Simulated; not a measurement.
# Cr2C: elastic constants with PBEsol

Cr2C:

```
CELL_PARAMETERS angstrom
2.81554 0.00000 0.00000
-1.40777 2.43833 0.00000
0.00000 0.00000 4.23092
ATOMIC_POSITIONS crystal
Cr 0.33333 0.66667 0.75329
Cr 0.66667 0.33333 0.24671
C 0.00000 0.00000 0.50000
```

The cell comes from a database or a generator and needn't be the stable form of this composition.

| Property | Result |
| --- | --- |
| Program | unnamed code |
| Task | elastic constants |
| Functional | PBEsol |
| Potentials or basis | built-in PAW |
| Cutoff | 420 eV (not typed: the program's choice for these potentials) |
| k mesh | 10 × 10 × 6 |
| Occupations | fermi-dirac, width 0.05 eV |
| Spin | collinear spin, ferromagnetic start |
| Starting moments | [3.0, 3.0, 0.0] μB |
| Atoms under strain | relaxed |

```
Pressure               : -4.4 GPa
Band gap on the k mesh : none (metal or under the smearing width)
Net moment             : 0.00 μB per cell
Absolute moment        : 0.00 μB per cell
Voigt bulk modulus     : 249 GPa
```

Stress tensor (GPa, compression positive):
```
-4.94  0.00  0.00
 0.00 -4.94  0.00
 0.00  0.00 -3.46
```

Levels at points of the mesh, in eV from the Fermi level:
Spin up:
```csv
k point,band 14,band 15,band 16,band 17,band 18,band 19
"(0.00, 0.00, 0.00)",-0.86,-0.86,-0.82,-0.79,-0.79,0.42
"(0.00, 0.00, -0.50)",-1.60,-1.48,-1.48,0.36,0.36,0.76
"(0.00, -0.50, 0.00)",-2.43,-1.04,0.69,1.07,1.44,1.92
"(0.00, -0.50, -0.50)",-1.99,-1.20,-0.34,0.69,0.85,1.12
```
Spin down:
```csv
k point,band 12,band 13,band 14,band 15,band 16,band 17,band 18,band 19,band 20
"(0.00, 0.00, 0.00)",-4.00,-2.42,-0.86,-0.86,-0.82,-0.79,-0.79,0.42,0.42
"(0.00, 0.00, -0.50)",-4.26,-1.88,-1.60,-1.48,-1.48,0.36,0.36,0.76,0.76
"(0.00, -0.50, 0.00)",-4.43,-3.77,-2.43,-1.04,0.69,1.07,1.44,1.92,1.94
"(0.00, -0.50, -0.50)",-4.08,-2.79,-1.99,-1.20,-0.34,0.69,0.85,1.12,1.59
```

Elastic tensor in Voigt notation (GPa, in the Cartesian axes of the cell as first typed):
```
480 107 150  -9   0   0
107 480 150   9   0   0
152 152 464   0   0   0
 -9   9   0 121   0   0
  0   0   0   0 121  -9
  0   0   0   0  -9 187
```

It took 58 s on 2 threads of Arm Neoverse V2, with other jobs on the host, peak memory 0.47 GiB.

Caveat: the cell is more than 3 GPa from zero pressure, which shifts response properties; the starting moments collapsed, and a magnetic state may lie lower; elastic constants of metals need much finer meshes, so these are rough; the PAW data sets come from PBE, with cores solved anew for the run's functional, which leaves a small shift of forces and pressure.
